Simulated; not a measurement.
Input for the program (plane-wave DFT, PAW):

```yaml
crystal:
  lattice:
    - [4.272327593, 0.0, 0.04112159]
    - [0.0, 4.2862055398, 0.0]
    - [-0.0632803288, 0.0, 6.0086726926]
  atoms:
    - { symbol: Ag, position: [0.7987255052, 0.7610660344, 0.7412609125] }
    - { symbol: Ag, position: [0.2012744948, 0.2610660344, 0.2587390875] }
    - { symbol: Br, position: [0.265468501, 0.2389339656, 0.7409925734] }
    - { symbol: Br, position: [0.734531499, 0.7389339656, 0.2590074266] }
basis:
  ecutwfc: 420
kpoints:
  mp_grid: { grid: [10, 10, 6] }
hamiltonian:
  xc: pbe
scf:
  occupations: { method: gaussian, width: 0.05 }
output:
  forces: true
  stress: true
  eigenvalues: true
  populations: true
```

It can be run as
```bash
dft run input.yaml --threads 1 --pin off --backend cpu --events-out ev --progress --plain --runs-dir out  # memory cap (--max-ram) not shown
```

Computed with an electronic-structure code, DFT PBE, scalar-relativistic, plane waves, PAW.

From the run's log, abridged:

```
Pseudopotentials: kind: paw
Pseudopotential: Ag, paw, valence charge 19, recommended cutoff 420 eV (normal)
Pseudopotential: Br, paw, valence charge 7, recommended cutoff 420 eV (normal)
Functional definition: PBE
Crystal: 4 atoms, lattice volume = 110.042 Å³
Basis set: ecut = 420 eV, 2157 PW (Γ), exchange–correlation on 60×60×90 points (8 copies of the dense FFT grid, shifted against one another)
Bands: 32, of which v1, the nominal top of the filled ones, is band 26 counted from 1 (25 counted from 0)
Symmetry: 2 space group operations
Space group: P21 (ITA 4), of the structure as read, at distance tolerance 4.8e-5 Å
k-points: 192 of 600 (time reversal used)
Initial density: superposition of atomic densities (neutral atoms: chi_scale 0, normalization atom), corrected by the library's trained network
Initial wavefunctions: pseudopotential atomic-orbital guess
Functional: x = pbe(κ = 0.804, μ = 0.21951497), c = pbe(β = 0.06672455)
SCF iter   1: F=—  HF=-20748.603097 eV  |F-HF|=—  |Δ(HF+E_count)|=         —  Δρ=4.36e-4  dr2=2.30e-4  ethr=1.77e-3  ⟨swp⟩=6.0  Hψ=24643  notcnv=0
SCF iter   2: F=—  HF=-20748.604941 eV  |F-HF|=—  |Δ(HF+E_count)|=   1.84e-3  Δρ=2.76e-4  dr2=8.37e-5  ethr=4.42e-7  ⟨swp⟩=3.2  Hψ=16007  notcnv=0  defer=7
SCF iter   3: F=—  HF=-20748.604999 eV  |F-HF|=—  |Δ(HF+E_count)|=   5.85e-5  Δρ=1.24e-4  dr2=2.02e-5  ethr=1.61e-7  ⟨swp⟩=2.1  Hψ=8863  notcnv=0  defer=7
SCF iter   4: F=—  HF=-20748.605021 eV  |F-HF|=—  |Δ(HF+E_count)|=   2.12e-5  Δρ=3.00e-5  dr2=1.08e-6  ethr=3.88e-8  ⟨swp⟩=2.0  Hψ=9176  notcnv=0  defer=7
SCF iter   5: F=—  HF=-20748.605021 eV  |F-HF|=—  |Δ(HF+E_count)|=   5.23e-7  Δρ=9.39e-6  dr2=1.47e-7  ethr=2.08e-9  ⟨swp⟩=2.0  Hψ=9247  notcnv=0  defer=7
SCF iter   6: F=-20748.605021 eV  HF=-20748.605021 eV  |F-HF|=1.71e-8  |Δ(HF+E_count)|=   1.01e-7  Δρ=2.65e-6  dr2=1.16e-8  ethr=1.92e-10  ⟨swp⟩=8.1  Hψ=27704  notcnv=0
SCF 1 converged in 6 iterations: F = -20748.605021 eV  dr2 = 1.16e-8
SCF converged after 6 iterations
Free energy (F): -20748.605021 eV
Harris-Foulkes:  -20748.605021 eV  (|F-HF|=1.71e-8)
Internal energy: -20748.605021 eV  (E = F + TS)
E sigma→0 (E₀):  -20748.605021 eV
Fermi energy:    6.230438 eV
--- Per-component energies (eV) ---
  E_band       = -817.941782
  E_kinetic    = 1319.108480
  E_local      = -7119.987936  (includes V_loc(G=0)·N_el)
  E_nonlocal   = 307.977499
  E_hartree    = 3100.339239
  E_xc         = -892.400038
  E_vxc        = -668.360606  (∫ρ·V_xc dr)
  E_paw        = -12304.651789  (= ΣΔE_a)
  E_vpaw       = -857.356667  (= ΣTr[D̂ρ^β])
  E_aug_tail   = 0.000630  (compensation charges beyond the density's cutoff)
  E_ewald      = -5158.991106
  E_smearing   =  0.000000  (= −TS)
--- Forces (eV/Å), atoms counted from 1 ---
  atom   1  Ag    -0.04462638    -0.01777983     0.03074501
  atom   2  Ag     0.04462638    -0.01777983    -0.03074501
  atom   3  Br    -0.03815715     0.01777526     0.13116972
  atom   4  Br     0.03815715     0.01777526    -0.13116972
--- Stress (GPa, compression-positive) ---
       -2.592202       0.000000       0.035499
        0.000000      -2.564566       0.000000
        0.035499       0.000000      -2.578764
  P = ⅓ Tr σ = -2.5785 GPa (-25.785 kbar)
--- Band table (eV; the first three rows and the last of 192) ---
  k-point 0: bands = ["-83.8087", "-83.8086", "-47.3416", "-47.3414", "-47.3399", "-47.3393", "-47.3378", "-47.3378", "-8.3595", "-8.0442", "2.5813", "3.2691", "3.3045", "3.3914", "3.4846", "3.5303", "3.6122", "3.6294", "3.6919", "3.7998", "3.8797", "3.9732", "4.0471", "4.6153", "4.6208", "4.6556", "6.6156", "7.8063", "13.0180", "14.2427", "15.6987", "15.7211"]
  k-point 1: bands = ["-83.8087", "-83.8086", "-47.3416", "-47.3413", "-47.3398", "-47.3393", "-47.3378", "-47.3378", "-8.3364", "-8.0613", "2.4372", "3.1382", "3.2607", "3.3154", "3.3739", "3.4568", "3.6071", "3.6191", "3.7791", "3.7866", "3.9900", "4.1059", "4.1218", "4.5284", "4.6374", "4.7013", "7.1181", "8.0432", "13.1014", "13.8094", "15.1682", "15.3277"]
  k-point 2: bands = ["-83.8087", "-83.8086", "-47.3416", "-47.3413", "-47.3397", "-47.3394", "-47.3378", "-47.3377", "-8.2761", "-8.1098", "2.2750", "2.6642", "3.2421", "3.2662", "3.3224", "3.3501", "3.6151", "3.6527", "3.7300", "3.7427", "4.2661", "4.2819", "4.3181", "4.4885", "4.6210", "4.6834", "8.1478", "8.6324", "12.9056", "13.3571", "13.7288", "14.4213"]
  k-point 191: bands = ["-83.8086", "-83.8086", "-47.3417", "-47.3417", "-47.3397", "-47.3397", "-47.3381", "-47.3381", "-8.0354", "-8.0354", "2.5091", "2.5091", "2.7424", "2.7424", "2.9025", "2.9025", "3.8331", "3.8331", "3.8645", "3.8645", "3.9549", "3.9549", "4.0709", "4.0709", "4.6992", "4.6992", "9.4631", "9.4631", "12.9052", "12.9052", "13.4501", "13.4501"]
--- Löwdin populations: 4 sites ---
  site symbol q [e]
     0     Ag     18.4772
     1     Ag     18.4772
     2     Br      7.4476
     3     Br      7.4476
  spilling = 0.002891 (of n_electrons = 52.000000)
```

The run converged.

Cost: the PBE single point behind this (4 atoms in its input) took 68 s of wall time on one thread (processor not recorded). The program was a development build.
